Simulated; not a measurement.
Spin spirals in LiO (Pm-3m)

The source of the geometry is a structure from the Materials Project; atoms and cell stay fixed.

Settings: PBEsol, 12×12×12 k mesh, Fermi–Dirac smearing of 0.05 eV. PAW means the program on its default frozen-core files. Site moments are integrated in spheres about the atoms.

The reference run was typed so:

```yaml
crystal:
  lattice:
    - [2.538121, 0.0, 0.0]
    - [0.0, 2.538121, 0.0]
    - [0.0, 0.0, 2.538121]
  atoms:
    - { symbol: Li, position: [0.5, 0.5, 0.5] }
    - { symbol: O, position: [0.0, 0.0, 0.0], spin: 1.0, spin_axis: [1.0, 0.0, 0.0] }
magnetization:
  noncollinear: true
  spin_spiral: { q: [0.0, 0.0, 0.0] }
kpoints:
  mp_grid: { grid: [12, 12, 12] }
scf:
  occupations: { method: fermi_dirac, width: 0.05 }
  lower_state_search: "off"
hamiltonian:
  xc: pbesol
  pseudopotentials: { kind: paw }
output:
  eigenvalues: false
```

Command: `dft run input.yaml --threads 2 --pin off --max-ram 5120MiB --backend cpu --events-out ev --progress --plain --runs-dir out`

The input for «spiral at 0.667 of the way from Γ to R» by PAW differs from it in these lines, output keys apart:

```diff
-  spin_spiral: { q: [0.0, 0.0, 0.0] }
+  spin_spiral: { q: [0.3333333333, 0.3333333333, 0.3333333333] }
```

Flat spirals without spin–orbit coupling: moments start in the xy plane and turn about z by q·R from cell to cell, and their directions inside a cell are free. q runs from Γ to R = (0.500, 0.500, 0.500) in reciprocal cell vectors. Energies count from each method's run at q = 0. Each q is a vector of the k mesh, and the mesh is shifted by q/2 where needed, so that both spin components are sampled on the same points as at q = 0. In the program a GGA is taken by the program's default for non-collinear spins.

**Question.** Where along the line is the energy lowest?

**Answer.** q = 0 is the lowest point of the line, so the state at q = 0 is stable against these spirals.
```tsv
fraction of Γ–R	|q| (1/Å)	ΔF PAW (meV/cell)	largest moment, PAW (μB)
0.000	0.000	0.0	0.96
0.167	0.357	+5.7	0.90
0.333	0.715	+42.3	0.70
0.500	1.072	+90.5	0.21
0.667	1.429	+91.2	0.00
0.833	1.787	+91.2	0.00
1.000	2.144	+91.2	0.00
```

**Question.** A further pair of PAW runs: spiral at 0.167 of the way from Γ to R, mesh halved and not shifted, against the same at q = 0. What is the energy difference?

**Answer.** +3.1 meV/cell, with a largest moment of 0.89 μB. The halved mesh isn't converged.

The PAW files were made with PBE; the program remakes their cores once for the run's functional and then keeps them frozen. The runs typed with the search for lower states off end where their start leads. The magnetic state is the one that this cell and start allow. It needn't be the compound's measured order, which may need a larger cell or be absent.

Cost: 9 timed runs behind this (inputs of 2 atoms) took 1.9 to 14 s of wall time each (median 11 s), on 2 threads of Arm Neoverse V1. The hosts were shared, so the times are rough. The program was a development build.
